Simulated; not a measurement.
# Levels at Γ against strain in CsAu

```
CELL_PARAMETERS angstrom
4.25800 0.00000 0.00000
0.00000 4.25800 0.00000
0.00000 0.00000 4.25800
ATOMIC_POSITIONS crystal
Cs 0.50000 0.50000 0.50000
Au 0.00000 0.00000 0.00000
```

Atom numbers follow the list: Cs1, Au2.

The cell is a measured one (Crystallography Open Database entry 1517937); the temperature and pressure of the measurement aren't taken into account, and nothing was relaxed.

No spin–orbit coupling, which matters for the heavy atoms here.

Method: DFT, PBEsol, all-electron LAPW, scalar-relativistic.

The runs use a Γ-centred 10×10×10 k mesh, Fermi–Dirac smearing of 0.05 eV, basis error target 0.5 meV/atom, no spin polarisation.

The cell is scaled evenly. Fractional coordinates are held (clamped ions).

The valence-band top of this crystal doesn't lie at Γ but 2.09 eV above the top filled level there.

Only quantities that a quadratic follows smoothly over the whole series are listed; rougher ones are left out.

```tsv
ln(V/Vcell)	direct gap at Γ (eV)	smallest gap on mesh and path (eV)
-0.0619	6.212	0.800
-0.0408	6.170	0.832
-0.0202	6.130	0.862
-0.0101	6.110	0.877
0.0000	6.091	0.892
0.0100	6.072	0.907
0.0392	6.017	0.950
0.0583	5.981	0.977
```

Fit the series and give the slopes at zero strain.

Least-squares fits y = p0 + p1 x + p2 x² to the rows give direct gap at Γ (eV): p1 = -1.92, p2 = 0.59; smallest gap on mesh and path (eV): p1 = 1.47, p2 = -0.22. So dEg/dln V = -1.9 eV for the direct gap at Γ, which isn't the fundamental gap here: that one has dEg/dln V = 1.5 eV. Semilocal gaps are too small, but their slopes carry over better.

One run, at ln(V/Vcell) = 0.0198, is withheld. Predict its row.

The fits give 6.053, 0.921; the run gave 6.053, 0.921.

Timing: 9 timed runs behind this (inputs of 2 atoms) needed 20 to 30 s of wall time each (median 22 s), on one thread of Arm Neoverse V2. Launch command: `dft run input.yaml --threads 1 --pin off --max-ram 3072MiB --backend cpu --events-out ev --progress --plain --runs-dir out`. The hosts were shared with other jobs. The program was a development build.
